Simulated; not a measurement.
KNbO3, space group Pm-3m, a Hubbard U by linear response

Program: an electronic-structure code, Python API.

Input file `knbo3.vasp`:
```text
KNbO3
1.0
   4.02918278    0.00000000    0.00000000
   0.00000000    4.02918278    0.00000000
   0.00000000    0.00000000    4.02918278
K Nb O
1 1 3
Direct
   0.00000000    0.00000000    0.00000000
   0.50000000    0.50000000    0.50000000
   0.00000000    0.50000000    0.50000000
   0.50000000    0.00000000    0.50000000
   0.50000000    0.50000000    0.00000000
```

Script `lr_u_knbo3.py`:
```python
"""Let the engine compute U for KNbO3."""

import dft as az
from ase.io import read

MESH = (4, 4, 4)
SMEARING = "fixed"


def main() -> None:
    atoms = read("knbo3.vasp", format="vasp")
    crystal = az.Crystal.from_ase(atoms)

    calculation = (
        crystal.calculation()
        .functional(az.Functional.LDA)
        .kpoints(mesh=MESH)
        .occupations(SMEARING)
        .hubbard("Nb", "d", u_eff="linear-response")
        .band_table()
    )
    # within one cell the perturbed atoms see their images, so U is that of this cell
    found = []


    def keep(event):
        if event["event"] == "lr_u_result":
            found.append(event["data"])


    result = calculation.session().plan().execute(on_event=keep)
    summary = result.report
    for orbit in found[-1]["orbits"]:
        print(f"sites {orbit['sites']}: n0 = {orbit['n0']:.3f}, chi0 = {orbit['chi0_per_ev']:.4f}/eV, chi = {orbit['chi_per_ev']:.4f}/eV, U = {orbit['u_ev']:.2f} eV")
    print("cycles:", found[-1]["n_cycles"], " band edges:", summary.get("band_edges_ev"))


if __name__ == "__main__":
    main()
```

```console
$ python lr_u_knbo3.py
DeckWarning: basis.ecutwfc = 420 eV, auto-derived from the records' recommended cutoffs: set by K (normal level)
sites [1]: n0 = 3.181, chi0 = -0.4663/eV, chi = -0.1912/eV, U = 3.08 eV
cycles: 1  band edges: [7.89713914028987, 9.59944675279841]
```
(Warnings from the package without file and line.)

Caveats:
- The run is spin-unpolarised.
- This is a high-temperature or high-pressure form, not the ambient phase.
- This cell is a computed structure, which may not be the phase found in nature.
- Levels are Kohn-Sham eigenvalues on this mesh, without spin-orbit coupling.
- The computed U depends on the projectors, on the cell (the perturbed atoms see their images) and on the spin treatment typed in the script; a run with no .spin step is spin-unpolarised.
- Timing: 4.7 s on 1 thread of Arm Neoverse V2, on a shared host, peak memory 0.43 GiB.

(Lines on the test bed's own set-up are left out of the output.)
